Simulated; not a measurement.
Relaxing CaCd

Theory: DFT r2SCAN, scalar-relativistic, plane waves, PAW. Settings: 500 eV cutoff, 12×12×12 k-mesh, Gaussian smearing of 0.10 eV, no spin polarisation.

What was changed in BaCd: Ba → Ca on all its sites, cell and atoms relaxed.

Input:

```yaml
crystal:
  lattice:
    - [3.9140251641, 0.0, 0.0]
    - [0.0, 3.9140251641, 0.0]
    - [0.0, 0.0, 3.9140251641]
  atoms:
    - { symbol: Ca, position: [0.0, 0.0, 0.0] }
    - { symbol: Cd, position: [0.5, 0.5, 0.5] }
basis:
  ecutwfc: 500
kpoints:
  mp_grid: { grid: [12, 12, 12] }
hamiltonian:
  xc: r2scan
scf:
  occupations: { method: gaussian, width: 0.1 }
output:
  forces: true
  stress: true
  eigenvalues: true
relax:
  adjacent_minimum: "off"
  f_tol: 0.01
  max_steps: 60
  cell: { stress_tol: 0.1 }
```

F is the free energy. Steps run on the plane waves of an earlier cell, but the last one, and at times one on the way, on a freshly chosen basis, so a repeated geometry can differ a little in energy.

Steps:

```json
{"step": "1", "F − F(1) (eV)": "0.0000", "largest force component (eV/Å)": "0.000", "V (Å³/atom)": "29.981", "P (GPa)": "-2.18"}
{"step": "2", "F − F(1) (eV)": "-0.0295", "largest force component (eV/Å)": "0.000", "V (Å³/atom)": "28.424", "P (GPa)": "-0.69"}
{"step": "3", "F − F(1) (eV)": "-0.0324", "largest force component (eV/Å)": "0.000", "V (Å³/atom)": "27.763", "P (GPa)": "0.09"}
{"step": "4", "F − F(1) (eV)": "-0.0313", "largest force component (eV/Å)": "0.000", "V (Å³/atom)": "27.763", "P (GPa)": "0.08"}
```

Relaxed structure:

```yaml
crystal:
  lattice:
    - [3.81506, 0.00000, 0.00000]
    - [0.00000, 3.81506, 0.00000]
    - [0.00000, 0.00000, 3.81506]
  atoms:
    - { symbol: Ca, position: [0.00000, 0.00000, 0.00000] }
    - { symbol: Cd, position: [0.50000, 0.50000, 0.50000] }
```

Symmetry: Pm-3m, No. 221, cubic system. Conventional cell: a = 3.815 Å, b = 3.815 Å, c = 3.815 Å, α = 90.00°, β = 90.00°, γ = 90.00°. Ca (site symmetry m-3m) is surrounded by 8 Cd at 3.30 Å. Cd (site symmetry m-3m) has 8 Ca at 3.30 Å as nearest neighbours.

The run converged. The run took about 60 core-seconds.